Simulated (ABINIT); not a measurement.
Crystal: PtS.

```
Pt S
1.0
     3.49446    0.00000    0.00000
     0.00000    3.49446    0.00000
     0.00000    0.00000    6.11629
Pt S
2 2
Cartesian
  0.0000 1.7472 0.0000
  1.7472 0.0000 3.0581
  0.0000 0.0000 1.5291
  0.0000 0.0000 4.5872
```

The cell comes from a database or a generator and needn't be the stable form of this composition.

Base run:

| Item | Value |
| --- | --- |
| Program | ABINIT 10.8.3 (patched build) |
| Functional | LDA |
| Potentials or basis | JTH PAW LDA v2.0 |
| Cutoff | 544 eV |
| k mesh | 8 × 8 × 5 |
| Occupations | fermi-dirac, width 0.05 eV |
| Spin | no spin polarisation |

Its results: band gap on the k mesh 0.26 eV, direct; pressure -5.5 GPa.

Problem. The run is repeated on the same cell with these changes: functional from LDA to PBEsol; potentials or basis from JTH PAW LDA v2.0 to JTH PAW PBE v2.0. What comes out?

Solution. Band gap on the k mesh 0.29 eV, direct; pressure -1.8 GPa.

Caveats: spin-orbit coupling is left out, which moves the levels of the heavy elements; the atomic spheres overlap; the PAW data sets were made with another functional, which shifts forces and pressure a little (some runs).

Wall-clock times with 4 atoms in the input: LDA band structure, 8.2 min; PBEsol band structure, 9.5 min. They ran on one thread of Intel Xeon at 2.5 GHz (Skylake/Cascade Lake). Launch command: `abinit run.abi > log 2>&1`. Each time covers all that its run computed. The hosts were shared, so the times are rough.
